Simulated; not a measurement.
The system is TiPd.

```
Pd Ti
1.0
     2.81471    0.00000    0.00000
     0.00000    2.81471    0.00000
     0.00000    0.00000    3.86576
Pd Ti
1 1
Direct
  0.50000 0.50000 0.50000
  0.00000 0.00000 0.00000
```

The cell comes from a database or a generator and needn't be the stable form of this composition.

Base run:

- Program: an electronic-structure code
- Functional: PBEsol
- Potentials or basis: all-electron LAPW, scalar-relativistic
- Cutoff: 253 eV (chosen from the basis error)
- Basis error allowed: 0.001 eV/atom
- k mesh: 9 × 9 × 7
- Occupations: fermi-dirac, width 0.05 eV
- Spin: no spin polarisation

Its results: pressure -4.0 GPa.

Task: The run is repeated on the same cell with these changes: functional from PBEsol to LDA. What comes out?

Result: Pressure -9.1 GPa.

LDA binds more tightly than PBEsol, so the same cell stands under less pressure.

Wall times with 2 atoms in the input: PBEsol band structure, 26 s; LDA band structure, 28 s. They ran on one thread of Intel Xeon at 2.7 GHz. Each time covers all that its run computed. The hosts were shared, and the program was a development build.
